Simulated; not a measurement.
Structures of Ti₂C: which is lowest?

Plane-wave DFT with scalar-relativistic PAW potentials, cutoff 420 eV, Γ-centred meshes chosen by cell and gap, Gaussian smearing with energies taken to zero width. Every cell was relaxed (cell and atoms) in a run of its own, within the symmetry of its start. Functional: PBE.

Relaxed structures (starts from databases or built by putting these elements on another compound's sites):
A. Fd-3m, 12 atoms in the computed cell, a = 8.636 Å; sites (symmetry × multiplicity) Ti .3m × 32, C .-3m × 16; start: database
B. P4/nmm, 6 atoms in the computed cell, a = 3.314 Å, c = 6.345 Å; sites (symmetry × multiplicity) Ti -4m2 × 2 + 4mm × 2, C 4mm × 2; start: built
C. R-3m, 3 atoms in the computed cell, a = 3.084 Å, c = 14.482 Å; sites (symmetry × multiplicity) Ti 3m × 6, C -3m × 3; start: database

Problem. Rank them by energy. Could pressure change the order?

Solution.
| structure | group | E − E(lowest) (meV/atom) | V (Å³/atom) | gap on mesh (eV) |
| --- | --- | --- | --- | --- |
| A | Fd-3m | 0.0 | 13.42 | 0.00 |
| C | R-3m | 12.3 | 13.25 | 0.00 |
| B | P4/nmm | 405 | 11.61 | 0.00 |

A is lowest, 12 meV/atom under C. B is denser by 1.81 Å³/atom, so pressure favours it: ΔE/ΔV, with ΔE in eV and 1 eV/Å³ = 160.2 GPa, gives about 36 GPa for equal enthalpy if both cells were rigid; at such pressures compression changes ΔV much, so this is a scale only. Other structures may lie lower than all of these, and vibrations aren't counted.

Run times: 3 timed runs behind this (PBE cell relaxation; inputs of 3 to 12 atoms) took 38 to 68 s of wall time each, on 1 to 2 threads of Arm Neoverse V2 or Intel Xeon 6975P-C (Granite Rapids). Launch command of the longest: `dft run input.yaml --threads 1 --pin off --max-ram 2560MiB --backend cpu --events-out ev --progress --plain --runs-dir out`. The hosts were shared with other jobs. The program was a development build.
